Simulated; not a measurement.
# Ca3GeO under changes of volume

One of the cells (21.138 Å³/atom); the others are scaled copies at fixed shape and fractional positions:

```
Ge Ca O
1.0
     4.72800    0.00000    0.00000
     0.00000    4.72800    0.00000
     0.00000    0.00000    4.72800
Ge Ca O
1 3 1
Cartesian
  0.0000 0.0000 0.0000
  2.3640 0.0000 2.3640
  0.0000 2.3640 2.3640
  2.3640 2.3640 0.0000
  2.3640 2.3640 2.3640
```

```yaml
Program: an electronic-structure code
Functional: PBE
Potentials_or_basis: built-in PAW
Cutoff: "420 eV (not typed: the program's choice for these potentials)"
k_mesh: 6 × 6 × 6
Occupations: fermi-dirac, width 0.05 eV
Spin: no spin polarisation
```

| volume (Å³/atom) | energy over the lowest point (meV/atom) | pressure (GPa) |
| --- | --- | --- |
| 19.870 | 17.86 | 4.5 |
| 20.292 | 8.20 | 2.9 |
| 20.715 | 2.37 | 1.5 |
| 21.138 | 0.00 | 0.3 |
| 21.561 | 0.74 | -0.8 |
| 21.983 | 4.31 | -1.8 |
| 22.406 | ? | ? |

Q: What does the run at 22.406 Å³/atom give?

A: Energy over the lowest point 10.38 meV/atom; pressure -2.8 GPa.

Worked out: A Birch-Murnaghan fit of order 3 (a polynomial in V^(-2/3)) to the other rows has its minimum at 21.24 Å³/atom with B0 = V·E''(V) = 58 GPa and B' = 4.2. It gives 10.42 meV/atom at 22.406 Å³/atom, against the run's 10.38, and -dE/dV = -2.8 GPa, against -2.8.

Energies are extrapolated to zero smearing.

Run times: 7 timed runs behind this (PBE single point; inputs of 5 atoms) took 1.7 to 2.6 s of wall time each (median 1.8 s), on 2 threads of Arm Neoverse V2. Launch command: `dft run input.yaml --threads 2 --pin off --max-ram 5120MiB --backend cpu --events-out ev --progress --plain --runs-dir out`. The hosts were shared, and the program was a development build.
